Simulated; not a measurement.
Here is a calculation.

input.yaml

```yaml
crystal:
  lattice:
    - [-2.007776695, 2.007776695, 4.8337190747]
    - [2.007776695, -2.007776695, 4.8337190747]
    - [2.007776695, 2.007776695, -4.8337190747]
  atoms:
    - { symbol: Rh, position: [0.248602, 0.756245, 0.50274] }
    - { symbol: Rh, position: [0.742362, 0.260832, 0.498142] }
    - { symbol: Ca, position: [0.010396, -0.014539, -0.002533] }
    - { symbol: P, position: [0.38971, 0.380478, -0.003288] }
    - { symbol: P, position: [0.610739, 0.617716, 0.000502] }
hamiltonian:
  xc: pbe
  pseudopotentials: { kind: paw }
kpoints:
  mp_grid: { grid: [9, 9, 9] }
scf:
  occupations: { method: fermi_dirac, width: 0.05 }
output:
  forces: true
  stress: true
  eigenvalues: true
  write_density: true
  write_potential: true
  elf: true
  volumetric_format: npy
```

Potentials or basis: built-in PAW.

Command:

```sh
$ dft run input.yaml --threads 2 --pin off --max-ram 5120MiB --backend cpu --events-out ev --progress --plain --runs-dir out
```

**Question.** Predict the band gap on the k mesh.

**Answer.** None (metal or under the smearing width).

**Question.** Estimate the pressure.

**Answer.** 2.4 GPa.

**Question.** Predict the largest force.

**Answer.** 0.566 eV/Å.

Forces in eV/Å, atoms in the order of the input:
```
Rh  -0.150 -0.167 -0.113
Rh  -0.234  0.489 -0.164
Ca   0.296 -0.256  0.117
P    0.198 -0.201 -0.310
P   -0.110  0.135  0.470
```

The PBE single point behind this (5 atoms in its input) took 75 s on 2 threads of Arm Neoverse V1, with a peak memory of 0.88 GiB. The host was shared, and the program was a development build.
